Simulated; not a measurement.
# SrH₄N₂: which input changes reach the field gradients?

Cell: a structure deposited in the COD, taken as it stands.

Space group I4_1/amd:1 (No. 141); a = 5.4510, c = 10.9100 Å.

```
site  Wyckoff  site symmetry       x       y       z
  Sr       4a           -4m2  0.0000  0.0000  0.0000
   H      16h            .m.  0.0000  0.1600  0.7000
   N       8e           2mm.  0.0000  0.0000  0.2400
```

One atom of each set is listed; the run and its k-mesh use a cell of 14 atoms with edges of 6.68, 6.68, 6.68 Å.

Reference run. All values are calculated (DFT, PBE, plane waves and PAW, scalar-relativistic, 420 eV cutoff, Γ-centred 7×7×7 k-points, Fermi–Dirac smearing 0.02 eV), not measured.

It gives V_zz (10²¹ V/m²) N -8.40 (η 0.78), Sr -2.93 (η 0.00), H 2.52 (η 0.11). Each of these runs changes the input as listed (caps on SCF iterations aside):

A. hamiltonian.hubbard: not typed → {sites: [{species: Sr, l: p, u_eff: 20.0}]}
B. scf.mixing.algorithm: not typed → broyden; scf.mixing.beta: not typed → 0.7; scf.mixing.ndim: not typed → 8; kpoints.mp_grid.grid: [7, 7, 7] → [4, 4, 4]

(1) Which of these changes matter for the gradients?

Answers

(1) 

```tsv
run	N V_zz (η)	Sr V_zz (η)	H V_zz (η)	largest change of a gradient tensor, all atoms	note
A	-9.44 (0.78)	-2.28 (0.00)	2.44 (0.10)	1.03	converged
B	-8.41 (0.77)	-2.92 (0.00)	2.52 (0.11)	0.01	converged; mesh coarser than the reference's
```

Run A moves them most, on N (V_zz from -8.40 to -9.44); against its own size the tensor moves most on Sr among sites above 0.3 (by 0.65, V_zz from -2.93 to -2.28). Run A holds an enormous U, so its numbers aren't properties of the crystal.

On the reference run: At this cell the principal stresses reach 5 GPa in size with PBE, which can matter for small gradients. The largest force is 2.0 eV/Å, so the atoms aren't at the calculated equilibrium and relaxing them would move these values. Without spin–orbit coupling (the program notes it for Sr) the gradients can shift by some per cent, and by up to a factor of two, as the program warns.

Time and hardware: 3 timed runs behind this (inputs of 14 atoms) took 7.3 to 24 s of wall time each, on one thread of Arm Neoverse V2. Launch command: `dft run input.yaml --threads 1 --pin off --max-ram 2560MiB --backend cpu --events-out ev --progress --plain --runs-dir out`. The hosts were shared with other jobs. The program was a development build.
